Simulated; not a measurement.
NMR crystallography of ZrO₂: given against relaxed positions

Start: a measured structure from the Crystallography Open Database (COD), atoms as given.

Space group P2_1/c (No. 14); a = 5.0701, b = 5.2095, c = 5.1975 Å, β = 98.44°.

| site | Wyckoff | site symmetry | x | y | z |
| --- | --- | --- | --- | --- | --- |
| Zr | 4e | 1 | 0.2752 | 0.0372 | 0.2091 |
| O5 | 4e | 1 | 0.0819 | 0.3562 | 0.3208 |
| O9 | 4e | 1 | 0.4441 | 0.7584 | 0.4893 |

One atom of each set is listed.

Method: Kohn–Sham DFT, PBE, plane waves and PAW, scalar-relativistic, 420 eV cutoff, Γ-centred 4×4×4 k-points, Fermi–Dirac smearing 0.02 eV.

The largest force at the start is 0.38 eV/Å. Relaxing the ions at fixed cell moves them by 0.030 Å at most (atom 6, O) and 0.025 Å rms. End positions:

Zr (0.2769, 0.0402, 0.2106)
O5 (0.0836, 0.3614, 0.3195)
O9 (0.4451, 0.7603, 0.4850)

| site | moved (Å) | first shell before | first shell after | V_zz before (10²¹ V/m²) | η before |
| --- | --- | --- | --- | --- | --- |
| Zr | 0.019 | 7 O at 2.03–2.23 Å | 7 O at 2.04–2.22 Å | 7.04 | 0.44 |
| O5 | 0.030 | 3 Zr at 2.03–2.18 Å | 3 Zr at 2.04–2.18 Å | 1.56 | 0.69 |
| O9 | 0.026 | 4 Zr at 2.14–2.23 Å | 4 Zr at 2.13–2.22 Å | -1.22 | 0.61 |

Problem. How do the gradients change?

Solution. 

| site | V_zz after | η after | change of V_zz |
| --- | --- | --- | --- |
| Zr | 7.09 | 0.32 | +0.05 |
| O5 | 1.47 | 0.90 | -0.09 |
| O9 | -1.33 | 0.66 | -0.11 |

The largest change of V_zz is on O9, from -1.22 to -1.33. The whole tensor moves most on Zr, by 1.86 along its most changed direction. In per cent, |V_zz| changes by +1 on Zr, -6 to +9 on O (all sites that start above 0.5). Where |V_zz| stays above 0.1, η moves most on O5, from 0.69 to 0.90.

Without spin–orbit coupling (the program notes it for Zr) the gradients can shift by some per cent, and by up to a factor of two, as the program warns.
Before: At this cell the PBE pressure is 10 GPa, so with PBE the cell would grow if it were relaxed. The entry's cell may itself be off.
After: At this cell the PBE pressure is 10 GPa, so with PBE the cell would grow if it were relaxed.

Of two timed runs behind this (inputs of 12 atoms), the shorter took 23 s of wall time and the longer 56 s, on one thread of Arm Neoverse V1. Launch command: `dft run input.yaml --threads 1 --pin off --max-ram 2560MiB --backend cpu --events-out ev --progress --plain --runs-dir out`. The hosts were shared with other jobs. The program was a development build.
